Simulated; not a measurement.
YSi2Rh2: reading a single point

```xyz
5
Lattice="-2.0209 2.0209 4.9732 2.0209 -2.0209 4.9732 2.0209 2.0209 -4.9732" Properties=species:S:1:pos:R:3 pbc="T T T"
Rh    0.0000    2.0209    2.4866
Rh    2.0209    0.0000    2.4866
Y     0.0000    0.0000    0.0000
Si    0.0000    0.0000    3.7299
Si    0.0000    0.0000    6.2165
```

Level: PBE, spin-orbit coupling; 420 eV; 6×6×6 Γ-centred mesh; fermi-dirac occupations (width 0.0278 eV); the program, fixed geometry.

The state carries no moments; the state need not be the lowest.

Question: What is the formation energy?

Answer: -1.12 eV an atom against the elements' usual phases (free molecules for gases, crystals otherwise, with no correction for O₂ or N₂), so it is bound against them; other compounds may still compete. Relaxing would lower it.

Question: Where is the largest force?

Answer: The largest is on Si4 (and as large on other atoms): 0.60 eV/Å, components (0.00, 0.00, 0.60). It makes 122° with the line to a nearest neighbour, Rh1 at 2.37 Å.

Question: Give the Bader charges.

Answer: Bader charges in e: Y +1.69, Si +0.22, Rh -1.07. In the mean Y gives up most and Rh takes most.

Question: Is there a gap?

Answer: It is a metal, with about 1.9 states/eV a cell as the mean within 0.25 eV of the Fermi level, mostly Rh d (39 %), Y d (31 %) and Si p (22 %).

Origin: a database entry at a rescaled volume. Caveats: the k mesh is coarse if the cell is a metal; the SCF threshold is loose for a stress.

It took 3.1 min on 2 threads of Intel(R) Xeon(R) Platinum 8488C (Sapphire Rapids), with other jobs on the host, peak memory 1.1 GiB, starting from a saved density. The time holds forces, stress, Bader, DOS, bands, ELF.
